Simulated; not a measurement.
**Levels of theory for CdSb2Se3Br2 (C2/m)**

All numbers come from a plane-wave code. The values are computed, non-magnetic, and not measurements.

Structure: CdSb2Se3Br2 (C2/m) from a database of computed structures, at its r2SCAN+rVV10 minimum. It is monoclinic, C2/m (No. 12); a = 21.121 Å, b = 4.029 Å, c = 12.228 Å, β = 119.3° in the conventional setting, 28.35 Å³ an atom. Cd has 1 Se at 2.69 Å and 5 Br at 2.72–2.96 Å; Sb has 3 Se at 2.61–2.71 Å; Sb has 5 Se at 2.59–3.00 Å; Se has 1 Cd at 2.69 Å and 2 Sb at 2.71 Å; Se has 3 Sb at 2.61–2.80 Å; Se has 3 Sb at 2.59–3.00 Å; Br has 2 Cd at 2.73 Å; Br has 3 Cd at 2.72–2.96 Å.

Band edges at fixed r2SCAN+rVV10 geometry:
```
  level  k mesh  gap (eV)      kind                                          edges  least direct gap (eV)
PBE+SOC   6×6×4      1.02  indirect  (0.188, 0.188, 0.266) → (0.286, 0.286, 0.409)                   1.05
 r2SCAN   6×6×4      1.34  indirect  (0.188, 0.188, 0.266) → (0.286, 0.286, 0.409)                   1.39
  HSE06   4×4×2      1.65  indirect  (0.188, 0.188, 0.266) → (0.286, 0.286, 0.409)                   1.71
   PBE0   4×4×2      2.26  indirect  (0.188, 0.188, 0.266) → (0.286, 0.286, 0.409)                   2.32
```
PBE+SOC: smearing of 0.02 eV; the others have fixed occupations.
Wave cutoffs: 420 eV, 500 eV (r2SCAN).
Points off the special ones are mesh points or PBE's searched band edges, reused at the other levels. PBE's own run along the path (1.10 eV) came before the search for the edges and missed one, so it isn't listed.

The HSE06 gap is indirect, 1.65 eV (k = (0.188, 0.188, 0.266) to k = (0.286, 0.286, 0.409)), below the direct gap of 1.71 eV at k = (0.286, 0.286, 0.409).

Direct and least gap lie within 0.04 eV at some levels, so the kind of gap isn't settled.

Only the levels marked +SOC include spin-orbit coupling.

Coordinates of k points refer to the reciprocal vectors of the primitive cell of the runs.

The meshes of the hybrids are coarse, so their gaps aren't converged to the digits shown.

Timing: 7 timed runs behind this (inputs of 16 atoms) took 17 s to 6.4 min of wall time each (median 75 s), on one NVIDIA H100 GPU, with 2 threads of AMD EPYC 7R13 (Zen 3). For example: r2SCAN single point, 17 s; PBE band structure, 19 s; r2SCAN+rVV10 relaxation, 75 s; HSE06 single point, 6 min; PBE0 single point, 6.4 min. The times give a sense of scale, and aren't a controlled comparison. The hosts were shared with other jobs. The program was a development build.
